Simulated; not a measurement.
The system is VO2.

```
CELL_PARAMETERS angstrom
2.51207 -1.53360 0.00000
2.51207 1.53360 0.00000
-1.55291 0.00000 4.80323
ATOMIC_POSITIONS crystal
V 0.00000 0.00000 0.00000
O 0.26167 0.26167 0.79892
O 0.73833 0.73833 0.20108
```

The cell comes from a database or a generator and needn't be the stable form of this composition.

| Property | Result |
| --- | --- |
| Program | unnamed code |
| Task | single point |
| Functional | PBE |
| Potentials or basis | all-electron LAPW, scalar-relativistic |
| Cutoff | 444 eV (chosen from the basis error) |
| Basis error allowed | 0.001 eV/atom |
| k mesh | 10 × 10 × 6 |
| Occupations | fermi-dirac, width 0.05 eV |
| Spin | collinear spin, ferromagnetic start |
| Starting moments | [2.0, 0.0, 0.0] μB |

On this cell: pressure -7.3 GPa; largest force 0.512 eV/Å; net moment 1.00 μB per cell; site moments V +0.93; O -0.04 μB; band gap on the k mesh none (metal or under the smearing width).

The same run follows on a disturbed copy (atoms moved at random, drawn with an rms of 0.05 Å):

```
CELL_PARAMETERS angstrom
2.51207 -1.53360 0.00000
2.51207 1.53360 0.00000
-1.55291 0.00000 4.80323
ATOMIC_POSITIONS crystal
V 0.98061 0.00650 0.00618
O 0.25115 0.26963 0.79480
O 0.74762 0.73799 0.19751
```

Question: What does the disturbed cell give?

Answer: The energy (extrapolated to zero smearing) moves by +10.5 meV/atom; pressure -6.2 GPa; largest force 1.110 eV/Å; net moment 1.00 μB per cell; site moments V +0.91; O -0.03, -0.05 μB; band gap on the k mesh none (metal or under the smearing width).

Forces on the atoms (eV/Å):
```
V    0.046  0.147 -1.100
O    0.407 -0.232  0.925
O   -0.453  0.085  0.174
```

Stress tensor (GPa, compression positive):
```
 -5.53   0.00  -3.51
  0.00 -10.49   1.34
 -3.51   1.34  -2.50
```

Caveats: semilocal functionals often make such compounds metallic where correlation or magnetic order opens a gap, which also shifts bond lengths.

Of two timed runs behind this (PBE single point; inputs of 3 atoms), the shorter took 2.9 min of wall time and the longer 5.3 min, on 4 threads of Intel Xeon at 2.5 GHz (Skylake/Cascade Lake). Launch command: `dft run input.yaml --threads 4 --pin off --max-ram 12288MiB --backend cpu --events-out ev --progress --plain --runs-dir out`. The hosts were shared with other jobs. The program was a development build.
